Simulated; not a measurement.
Runs of the program on BeTe. It takes space group F-43m (No. 216, cubic). Conventional cell: a = 5.540 Å, b = 5.540 Å, c = 5.540 Å, α = 90.00°, β = 90.00°, γ = 90.00°. Te (site symmetry -43m) is surrounded by 4 Be at 2.40 Å. Around Be (site symmetry -43m) lie 4 Te at 2.40 Å.

```tsv
task	level	potentials or basis	spin	cell	k mesh	cutoff (eV)	smearing	basis error allowed	gap on the mesh (eV)	pressure (GPa)	relaxed volume (Å³/atom)
band structure	PBEsol	all-electron LAPW, relativistic spinors	SOC, no magnetisation	as given	6 × 6 × 6	227	fermi-dirac 0.05 eV	0.001 eV/atom	(c)	(b)	-
single point	PBE	all-electron LAPW, scalar-relativistic	off	as given	5 × 5 × 5	205	fermi-dirac 0.02 eV	0.002 eV/atom	1.98	(a)	-
single point	PBE	all-electron LAPW, scalar-relativistic	off	as given	8 × 8 × 8	227	gaussian 0.014 eV	0.001 eV/atom	1.86	4.3	-
relaxation of cell and atoms	RPBE+D4	all-electron LAPW, scalar-relativistic	off	relaxed	8 × 8 × 8	-	fermi-dirac 0.05 eV	0.001 eV/atom	1.98	0.0	21.48
relaxation of cell and atoms	PBEsol+D4	all-electron LAPW, scalar-relativistic	off	relaxed	8 × 8 × 8	-	fermi-dirac 0.05 eV	0.001 eV/atom	1.78	0.0	21.55
band structure	r2SCAN	all-electron LAPW, scalar-relativistic	off	as given	8 × 8 × 8	227	fermi-dirac 0.05 eV	0.001 eV/atom	2.22	4.2	-
relaxation of cell and atoms	revPBE+D4	all-electron LAPW, scalar-relativistic	off	relaxed	8 × 8 × 8	-	fermi-dirac 0.05 eV	0.001 eV/atom	1.98	0.0	21.68
single point	PBE	all-electron LAPW, scalar-relativistic	off	as given	8 × 8 × 8	227	gaussian 0.016 eV	0.001 eV/atom	1.86	4.3	-
```

Q: Estimate the missing entries.

A: (a) 4.4; (b) 2.3; (c) 1.45.

Caveats: spin-orbit coupling is left out, which moves the levels of the heavy elements (some runs); an odd mesh through Γ misses points on the zone boundary, where band edges often lie (some runs).

A k mesh can miss the band edges, and rows without SOC leave out spin-orbit coupling on Te.

Wall time of the runs with 2 atoms in the input: r2SCAN band structure, 5.1 s; PBE single point (3 runs), 2 to 6.8 s each; revPBE+D4 cell relaxation, 7.1 s; PBEsol band structure with spin-orbit coupling, 14 s; PBEsol+D4 cell relaxation, 19 s; RPBE+D4 cell relaxation, 20 s. They ran on one thread of AMD EPYC 9R45 (Zen 5) or Arm Neoverse V1. Launch command: `dft run input.yaml --threads 1 --pin off --max-ram 3072MiB --backend cpu --events-out ev --progress --plain --runs-dir out`. Each time covers all that its run computed. The hosts were shared, so the times are rough. The program was a development build.
